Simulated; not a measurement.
**Ca2NCl: axial (c/a) deformation path**

Theory: DFT PBE, scalar-relativistic, plane waves, PAW. Settings: plane waves to 420 eV, k-mesh 9×9×9 (Γ-centred), Gaussian smearing 0.05 eV. No spin polarisation. Energies are free energies at this smearing, counted from the undisturbed cell; pressure is positive in compression.

The undisturbed cell (as given, not relaxed at this level; it stands at 0.8 GPa, and it needn't be the usual structure):

```yaml
crystal:
  lattice:
    - [1.82892, 1.05593, 6.57544]
    - [-1.82892, 1.05593, 6.57544]
    - [0.00000, -2.11185, 6.57544]
  atoms:
    - { symbol: Ca, position: [0.77113, 0.77113, 0.77113] }
    - { symbol: Ca, position: [0.22887, 0.22887, 0.22887] }
    - { symbol: N, position: [0.50000, 0.50000, 0.50000] }
    - { symbol: Cl, position: [0.00000, 0.00000, 0.00000] }
```

At fixed volume and fractional coordinates, lengths along (0.000, 0.000, 1.000) are scaled against those across it; ρ is that ratio over its starting value.

| ρ | ΔE (meV/atom) | gap on the mesh (eV) |
| --- | --- | --- |
| 0.800 | 157.6 | 1.90 |
| 0.850 | 91.0 | 2.06 |
| 0.920 | 27.5 | 2.28 |
| 0.960 | 7.7 | 2.39 |
| 1.000 | 0.0 | 2.38 |
| 1.050 | 7.4 | 2.33 |
| 1.100 | 33.4 | 2.21 |
| 1.200 | 139.0 | 1.62 |
| 1.300 | 311.4 | 0.79 |

Run times: 9 of the runs behind this (PBE single point; inputs of 4 atoms) needed 4.8 to 5.1 s of wall time each (median 5 s), on one thread (processor not recorded). The program was a development build.
